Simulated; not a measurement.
# ThAs: projected DOS by orbital

```xyz
2
Lattice="0.0000 2.9860 2.9860 2.9860 0.0000 2.9860 2.9860 2.9860 0.0000" Properties=species:S:1:pos:R:3 pbc="T T T"
Th    0.0000    0.0000    0.0000
As    2.9860    2.9860    2.9860
```

Atoms are numbered in the order listed.

The cell is COD entry 9008741, as deposited and not checked against the literature; nothing was relaxed.

Spin–orbit coupling is left out, though it moves levels of the heavy atoms by tenths of an eV or more.

Computed with DFT, PBE, all-electron LAPW, scalar-relativistic.

Sampling and basis: a Γ-centred 10×10×10 k mesh, Fermi–Dirac smearing of 0.05 eV, basis error target 0.25 meV/atom, no spin polarisation.

States per eV for one atom of each kind, in 0.4 eV bins named by their centres, from the Fermi level, projected on a minimal set of Löwdin-orthogonalised atomic shells; orbitals are real harmonics on the Cartesian axes, equal curves share a column, and empty bins are left out, as is all above 1.9 eV, near the top of the computed bands.

Th1 5f:

```
# E all fz3 fxz2=fyz2 fz(x2-y2) fxyz fx(x2-3y2)=fy(3x2-y2)
-10.7 0.02 0.01 0.00 0.00 0.00 0.00
-10.3 0.04 0.01 0.00 0.00 0.00 0.01
-9.9 0.01 0.00 0.00 0.00 0.00 0.00
-4.7 0.01 0.00 0.00 0.00 0.00 0.00
-4.3 0.04 0.01 0.01 0.00 0.00 0.01
-3.9 0.05 0.01 0.01 0.01 0.00 0.01
-3.5 0.04 0.01 0.01 0.01 0.00 0.01
-3.1 0.08 0.02 0.01 0.01 0.00 0.01
-2.7 0.15 0.03 0.02 0.02 0.01 0.03
-2.3 0.22 0.05 0.03 0.02 0.01 0.04
-1.9 0.14 0.04 0.02 0.01 0.00 0.03
-1.5 0.02 0.00 0.00 0.00 0.00 0.00
-1.1 0.07 0.01 0.01 0.01 0.01 0.01
-0.7 0.15 0.02 0.02 0.02 0.02 0.02
-0.3 0.31 0.05 0.04 0.03 0.07 0.04
0.1 0.55 0.10 0.07 0.05 0.10 0.08
0.5 0.74 0.14 0.10 0.07 0.11 0.11
0.9 1.13 0.15 0.19 0.21 0.07 0.17
1.3 4.06 0.39 0.72 0.91 0.16 0.58
1.7 6.98 1.30 1.06 0.92 0.33 1.16
```

Th1 6d:

```
# E all dz2=dx2-y2 dxz=dyz=dxy
-11.1 0.07 0.03 0.00
-10.7 0.36 0.18 0.00
-10.3 0.32 0.16 0.00
-9.9 0.04 0.02 0.00
-5.1 0.04 0.00 0.01
-4.7 0.19 0.01 0.06
-4.3 0.34 0.04 0.09
-3.9 0.33 0.07 0.06
-3.5 0.23 0.07 0.03
-3.1 1.02 0.41 0.07
-2.7 1.18 0.30 0.19
-2.3 1.05 0.13 0.26
-1.9 0.17 0.02 0.04
-1.5 0.05 0.00 0.01
-1.1 0.22 0.00 0.07
-0.7 0.40 0.00 0.13
-0.3 0.61 0.01 0.20
0.1 0.68 0.01 0.22
0.5 0.74 0.02 0.23
0.9 0.73 0.01 0.24
1.3 0.83 0.09 0.22
1.7 0.94 0.38 0.06
```

Th1 6p:

```
# E all pz=px=py
-11.1 0.02 0.01
-10.7 0.10 0.03
-10.3 0.15 0.05
-9.9 0.05 0.02
-4.7 0.01 0.00
-4.3 0.02 0.01
-3.9 0.03 0.01
-3.5 0.02 0.01
-3.1 0.04 0.01
-2.7 0.14 0.05
-2.3 0.16 0.05
-1.9 0.03 0.01
```

As2 4p:

```
# E all pz=px=py
-10.7 0.01 0.00
-10.3 0.01 0.00
-5.1 0.07 0.02
-4.7 0.33 0.11
-4.3 0.69 0.23
-3.9 0.75 0.25
-3.5 0.52 0.17
-3.1 1.55 0.52
-2.7 2.08 0.69
-2.3 1.91 0.64
-1.9 0.50 0.17
-1.5 0.05 0.02
-1.1 0.09 0.03
-0.7 0.10 0.03
-0.3 0.11 0.04
0.1 0.11 0.04
0.5 0.07 0.02
0.9 0.04 0.01
1.3 0.03 0.01
1.7 0.05 0.02
```

Th1 7s:

```
# E all
-11.5 0.03
-11.1 0.08
-10.7 0.16
-10.3 0.10
-9.9 0.01
-5.1 0.02
-4.7 0.10
-4.3 0.18
-3.9 0.17
-3.5 0.08
-3.1 0.04
-2.7 0.02
-2.3 0.01
-0.3 0.01
0.1 0.02
0.5 0.02
0.9 0.01
1.3 0.03
1.7 0.06
```

As2 4s:

```
# E all
-11.5 0.04
-11.1 0.27
-10.7 1.22
-10.3 1.46
-9.9 0.40
-4.7 0.01
-4.3 0.02
-3.9 0.02
-3.5 0.01
-3.1 0.02
-2.7 0.03
-2.3 0.01
1.7 0.03
```

Time and hardware: the run behind this (2 atoms in its input) took 31 s on one thread (processor not recorded). The program was a development build.
